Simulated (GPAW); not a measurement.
Runs of GPAW 26.7.0 on HgS. The structure is cubic, space group F-43m (No. 216). Conventional cell: a = 5.852 Å, b = 5.852 Å, c = 5.852 Å, α = 90.00°, β = 90.00°, γ = 90.00°. Around Hg (site symmetry -43m) lie 4 S at 2.53 Å. Around S (site symmetry -43m) lie 4 Hg at 2.53 Å. Measurements of this composition are mostly on another form, of space group No. 152.

```csv
task,level,potentials or basis,spin,cell,k mesh,cutoff (eV),smearing,maxiter,k mesh for the DOS,dos width,fermi k mesh,eigensolver,other keys,mesh quality,gap on the mesh (eV),pressure (GPa)
single point,PBE0,"GPAW PAW data sets (gpaw-data 1.2.1), pw",off,as given,3 × 3 × 3,450,fermi-dirac 0.05 eV,60,-,-,-,-,-,coarse,1.30,-
single point,PBE,"GPAW PAW data sets (gpaw-data 1.2.1), pw",off,as given,6 × 6 × 6,1200,fermi-dirac 0.05 eV,50,-,-,-,-,"several, not listed",not flagged,none,4.9
density of states,RPBE+D3(BJ),"the program's PAW data sets (release 1.2.1) made for this functional, pw",off,as given,4 × 4 × 4,510,fermi-dirac 0.01 eV,150,6 × 6 × 6,0 eV,-,-,-,coarse,none,(b)
electron localisation function,PBE,"GPAW PAW data sets (gpaw-data 1.2.1), pw",off,as given,4 × 4 × 4,510,fermi-dirac 0.01 eV,150,-,-,-,-,-,coarse,none,5.0
single point,LDA,"the program's PAW data sets (release 1.2.1) made for this functional, pw",off,the cell as VASP's run set it,8 × 8 × 8,600,gaussian 0.02 eV,150,-,-,-,-,-,not flagged,none,(a)
Fermi surface,PBE+D4,"GPAW PAW data sets (gpaw-data 1.2.1), pw",off,as given,4 × 4 × 4,510,fermi-dirac 0.01 eV,150,-,-,6 × 6 × 6,-,-,coarse,none,2.8
band structure,TPSS,"GPAW PAW data sets (gpaw-data 1.2.1), pw","SOC, no magnetisation",as given,6 × 6 × 6,600,fermi-dirac 0.05 eV,150,-,-,-,davidson,-,not flagged,0.13,4.9
single point,PBE,"GPAW PAW data sets (gpaw-data 1.2.1), pw",off,as given,6 × 6 × 6,900,fermi-dirac 0.05 eV,100,-,-,-,-,"several, not listed",not flagged,none,4.9
```

Question: Estimate the missing entries.

Answer: (a) -0.9; (b) -2.0.

Caveats: some runs use coarse meshes; the cutoff is short for stress and forces, so pressures can be off by a GPa or more (some runs); the PAW data sets were made with another functional, which shifts forces and pressure a little (some runs); pairwise dispersion overbinds metals, which lowers pressure and volume (some runs); exact exchange converges slowly with the k mesh, and this mesh is small (some runs); spin-orbit coupling is left out, which moves the levels of the heavy elements (some runs); spin-orbit coupling was added after a scalar SCF, so levels and gaps hold it while energy, forces, pressure and moments don't (some runs); this program's spin-orbit splittings come out too wide for heavy elements (some runs).

A k mesh can miss the band edges, and rows without SOC leave out spin-orbit coupling on Hg.

A gap of «none» marks a metal or a gap under the smearing width.

Run times: 8 timed runs behind this took 4 s to 15 min of wall time each (median 20 s), on one thread of various AMD EPYC, Arm Neoverse and Intel Xeon processors. For example: LDA single point, 17 s; PBE single point (2 runs), 22 to 33 s each; TPSS band structure, 3.5 min; PBE0 single point, 15 min. This isn't a like-for-like benchmark. The hosts were shared with other jobs.
